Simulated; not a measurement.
**YS: vacancy hop by nudged elastic band**

The input file (plane waves):

```yaml
crystal:
  lattice:
    - [0.0, 5.484404, 5.484404]
    - [5.484404, 0.0, 5.484404]
    - [5.484404, 5.484404, 0.0]
  atoms:
    - { symbol: "Y", position: [0.25021569, 0.2485431, 0.25006558] }
    - { symbol: S, position: [-5.264e-05, -0.00504217, 0.00116089] }
    - { symbol: "Y", position: [0.24759085, 0.25631912, 0.74618919] }
    - { symbol: S, position: [-0.00448042, 0.00476942, 0.50145377] }
    - { symbol: "Y", position: [0.24932766, 0.75048635, 0.25246664] }
    - { symbol: S, position: [0.00046373, 0.50058632, 0.00099126] }
    - { symbol: "Y", position: [0.25224253, 0.7514411, 0.74925203] }
    - { symbol: S, position: [-0.00281501, 0.50179252, 0.50592763] }
    - { symbol: "Y", position: [0.75173663, 0.25403985, 0.2502835] }
    - { symbol: "Y", position: [0.74930783, 0.24945842, 0.74487598] }
    - { symbol: S, position: [0.50388386, -0.00294666, 0.49557278] }
    - { symbol: "Y", position: [0.75303679, 0.74819568, 0.25284164] }
    - { symbol: S, position: [0.49980234, 0.49625816, 0.00074182] }
    - { symbol: "Y", position: [0.75102537, 0.74561482, 0.75244708] }
    - { symbol: S, position: [0.50724023, 0.49911522, 0.50137604] }
kpoints:
  mp_grid: { grid: [2, 2, 2] }
magnetization:
  spin_polarized: false
scf:
  occupations: { method: fermi_dirac, width: 0.1 }
hamiltonian:
  pseudopotentials: { kind: paw }
  xc: pbe
basis:
  ecutwfc: 420
neb:
  images: 3
  relax_end_points: true
  climbing: true
  f_tol: 0.05
  max_iterations: 40
  order_check: false
  final_atoms:
    - { symbol: "Y", position: [0.25021569, 0.2485431, 0.25006558] }
    - { symbol: S, position: [-0.50065003, -0.00241327, 0.00394287] }
    - { symbol: "Y", position: [0.24759085, 0.25631912, 0.74618919] }
    - { symbol: S, position: [-0.00448042, 0.00476942, 0.50145377] }
    - { symbol: "Y", position: [0.24932766, 0.75048635, 0.25246664] }
    - { symbol: S, position: [0.00046373, 0.50058632, 0.00099126] }
    - { symbol: "Y", position: [0.25224253, 0.7514411, 0.74925203] }
    - { symbol: S, position: [-0.00281501, 0.50179252, 0.50592763] }
    - { symbol: "Y", position: [0.75173663, 0.25403985, 0.2502835] }
    - { symbol: "Y", position: [0.74930783, 0.24945842, 0.74487598] }
    - { symbol: S, position: [0.50388386, -0.00294666, 0.49557278] }
    - { symbol: "Y", position: [0.75303679, 0.74819568, 0.25284164] }
    - { symbol: S, position: [0.49980234, 0.49625816, 0.00074182] }
    - { symbol: "Y", position: [0.75102537, 0.74561482, 0.75244708] }
    - { symbol: S, position: [0.50724023, 0.49911522, 0.50137604] }
```

Run with:

```bash
dft run input.yaml --threads 4 --pin off --max-ram 8192MiB --backend cpu --events-out ev --progress --plain --runs-dir out
```

Origin of the cell: a database entry, scaled a little.

The cell is 2×2×2 cells of YS with one S taken out; atom 2 (S) hops into the empty site, 3.86 Å away before the end points are relaxed. All atoms were shaken by about 0.02 Å first.

Output (shortened):

```
SCF iter   1: F=—  HF=-37132.205587 eV  Δρ=2.07e-3  dr2=2.76e-2
SCF iter   2: F=—  HF=-37132.190090 eV  Δρ=1.19e-3  dr2=1.09e-2
SCF iter   3: F=—  HF=-37132.189144 eV  Δρ=3.19e-4  dr2=1.20e-3
SCF iter   4: F=—  HF=-37132.188948 eV  Δρ=8.13e-5  dr2=9.64e-5
SCF iter   5: F=—  HF=-37132.188729 eV  Δρ=3.23e-5  dr2=6.77e-6
SCF iter   6: F=—  HF=-37132.188729 eV  Δρ=7.20e-6  dr2=3.87e-7
SCF iter   7: F=-37132.188729 eV  HF=-37132.188729 eV  Δρ=2.32e-6  dr2=2.58e-8
NEB iter   1: max|band force component| = 1.144e1 eV/Å  barrier→ = 9.1209 eV  barrier← = 9.1209 eV  Δτ_max = 0.2000 Å  (40 SCF iters)
NEB iter   2: max|band force component| = 4.986e0 eV/Å  barrier→ = 4.7156 eV  barrier← = 4.7156 eV  Δτ_max = 0.1474 Å  (23 SCF iters)
NEB iter   3: max|band force component| = 1.363e0 eV/Å  barrier→ = 3.3579 eV  barrier← = 3.3579 eV  Δτ_max = 0.0789 Å  (24 SCF iters)
NEB iter   4: max|band force component| = 1.755e-1 eV/Å  barrier→ = 3.1802 eV  barrier← = 3.1802 eV  CI = image 2  Δτ_max = 0.0232 Å  (21 SCF iters)
NEB iter   5: max|band force component| = 3.948e-2 eV/Å  barrier→ = 3.1700 eV  barrier← = 3.1700 eV  CI = image 2  Δτ_max = 0.0000 Å  (18 SCF iters)
--- NEB band (5 images, 5 band iterations, 126 SCF iterations, 44 more in tests of the images' electronic states and relaxations of end points) ---
  forward barrier  = 3.169970 eV
  backward barrier = 3.169969 eV
  lagrangian_above_aufbau_ev (what the smearing adds, to first order; not taken off the barriers): saddle image -0.123922 eV, end points -0.218850 and -0.218522 eV
  climbing image's point = of an order that was not read
  energies are F+E_penalty+E_count in eV, relative to image 0
  image     s (Å)  Δ vs image 0  max|band force component| (eV/Å)
      0    0.0000      0.000000                                 —
      1    1.0376      1.570596                          2.423e-2
  *   2    2.0751      3.169970                          3.948e-2
      3    3.1126      1.570710                          2.421e-2
      4    4.1501      0.000001                                 —
```

The converged band:

```csv
image,path over all atoms (Å),ΔF (eV),S x,y,z (Å)
0,0.00,0.000,0.00,0.01,0.00
1,1.04,1.571,0.02,-0.63,-0.64
2,2.08,3.170,0.07,-1.37,-1.37
3,3.11,1.571,0.02,-2.10,-2.10
4,4.15,0.000,0.00,-2.74,-2.74
```

Relaxed start, forces in eV/Å:

```xyz
15
Lattice="0.000 5.484 5.484 5.484 0.000 5.484 5.484 5.484 0.000" Properties=species:S:1:pos:R:3:forces:R:3 pbc="T T T" image=0
Y     2.773    2.747    2.745    0.000    0.000    0.000
S     0.002    0.005    0.003    0.000    0.000    0.000
Y     5.486    5.460    2.745    0.000    0.000    0.000
S     2.744    2.747    0.003    0.000    0.000    0.000
Y     5.486    2.748    5.457    0.000    0.000    0.000
S     2.744    0.005    2.745    0.000    0.000    0.000
Y     8.228    5.490    5.487    0.000    0.000    0.000
S     5.486    2.747    2.745    0.000    0.000    0.000
Y     2.744    5.490    5.487   -0.001    0.000    0.000
Y     5.486    8.232    5.517    0.000    0.000    0.000
S     2.744    5.490    2.745    0.000    0.000    0.000
Y     5.486    5.519    8.229    0.000    0.000    0.000
S     2.744    2.747    5.487    0.000    0.000    0.000
Y     8.198    8.232    8.229    0.000    0.000    0.000
S     5.486    5.490    5.487    0.000    0.000    0.000
```

Highest image (2), forces in eV/Å:

```xyz
15
Lattice="0.000 5.484 5.484 5.484 0.000 5.484 5.484 5.484 0.000" Properties=species:S:1:pos:R:3:forces:R:3 pbc="T T T" image=2
Y     2.623    2.824    2.821    0.004    0.024    0.024
S     0.074   -1.366   -1.368    0.039    0.000    0.000
Y     5.490    5.523    2.712    0.000    0.012   -0.012
S     2.732    2.681    0.070    0.019    0.020   -0.020
Y     5.490    2.715    5.521    0.000   -0.011    0.011
S     2.732    0.073    2.678    0.019   -0.020    0.020
Y     8.317    5.417    5.414   -0.021   -0.018   -0.018
S     5.476    2.896    2.894   -0.001    0.009    0.008
Y     2.623    5.414    5.411    0.004   -0.024   -0.024
Y     5.485    7.919    5.800   -0.022    0.012   -0.012
S     2.765    5.563    2.673    0.002   -0.004    0.004
Y     5.485    5.803    7.917   -0.023   -0.012    0.012
S     2.765    2.675    5.560    0.002    0.003   -0.003
Y     8.317    8.305    8.303   -0.021    0.018    0.018
S     5.476    5.341    5.339   -0.001   -0.008   -0.009
```

Relaxed end, forces in eV/Å:

```xyz
15
Lattice="0.000 5.484 5.484 5.484 0.000 5.484 5.484 5.484 0.000" Properties=species:S:1:pos:R:3:forces:R:3 pbc="T T T" image=4
Y     2.746    2.748    2.746   -0.001    0.000   -0.001
S     0.004   -2.736   -2.739    0.000    0.000    0.000
Y     5.488    5.490    2.775    0.000    0.000    0.001
S     2.746    2.748    0.003    0.000    0.000    0.000
Y     5.488    2.778    5.488    0.001    0.001    0.000
S     2.746    0.006    2.745    0.000    0.000    0.000
Y     8.201    5.490    5.488   -0.001    0.000    0.000
S     5.488    2.748    2.746    0.000    0.000    0.000
Y     2.776    5.490    5.488    0.000    0.000    0.000
Y     5.488    8.203    5.488    0.000    0.000    0.000
S     2.746    5.491    2.746    0.000    0.000    0.000
Y     5.488    5.491    8.200    0.000    0.000    0.000
S     2.746    2.748    5.488    0.000    0.000    0.000
Y     8.230    8.233    8.230    0.001   -0.002    0.000
S     5.488    5.490    5.488    0.000    0.000    0.000
```

Barrier of this path: 3.17 eV forwards, 3.17 eV backwards, after 5 band iterations.

Caveats: the k mesh is coarse if the cell is a metal; a small cell with a neutral vacancy and no spin, whose shape can make like sites unlike; the cell is held at a rescaled volume, and strain moves barriers; the hop was drawn among near neighbours and need not be the easiest path; few images and a loose tolerance, and neither the top nor the ends were tested for their order.

The run took 89 s on 4 threads of Arm Neoverse V1, with other jobs on the host, peak memory 1.5 GiB, from the program's own first density.
